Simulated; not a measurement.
# TlAgTe2 under changes of volume

One of the cells (29.235 Å³/atom); the others are scaled copies at fixed shape and fractional positions:

```
Tl Te Ag
1.0
    -1.96000    1.96000    7.61000
     1.96000   -1.96000    7.61000
     1.96000    1.96000   -7.61000
Tl Te Ag
1 2 1
Direct
  0.00000 0.00000 0.00000
  0.63100 0.63100 0.00000
  0.36900 0.36900 0.00000
  0.75000 0.25000 0.50000
```

* Program: an electronic-structure code
* Functional: PBE
* Potentials or basis: built-in PAW
* Cutoff: 420 eV (not typed: the program's choice for these potentials)
* k mesh: 10 × 10 × 10
* Occupations: fermi-dirac, width 0.05 eV
* Spin: no spin polarisation

```tsv
volume (Å³/atom)	energy over the lowest point (meV/atom)	pressure (GPa)	largest force (eV/Å)
27.481	79.51	7.3	0.760
28.065	55.60	5.9	0.632
28.650	36.63	4.6	0.515
29.235	22.04	3.5	0.408
29.819	11.35	2.5	0.310
30.404	?	?	?
30.989	0.00	0.8	0.139
```

Question: What does the run at 30.404 Å³/atom give?

Answer: Energy over the lowest point 4.13 meV/atom; pressure 1.6 GPa; largest force 0.221 eV/Å.

Worked out: A Birch-Murnaghan fit of order 3 (a polynomial in V^(-2/3)) to the other rows has its minimum at 31.61 Å³/atom, just outside them, with B0 = V·E''(V) = 36 GPa and B' = 5.4 at fixed shape and positions, which overstates the stiffness. It gives 4.14 meV/atom at 30.404 Å³/atom, against the run's 4.13, and -dE/dV = 1.5 GPa, against 1.6.

Energies are extrapolated to zero smearing.

Cost: 7 timed runs behind this (PBE single point; inputs of 4 atoms) needed 17 to 33 s of wall time each (median 30 s), on 2 threads of Arm Neoverse V2. Launch command: `dft run input.yaml --threads 2 --pin off --max-ram 5120MiB --backend cpu --events-out ev --progress --plain --runs-dir out`. The hosts were shared with other jobs. The program was a development build.
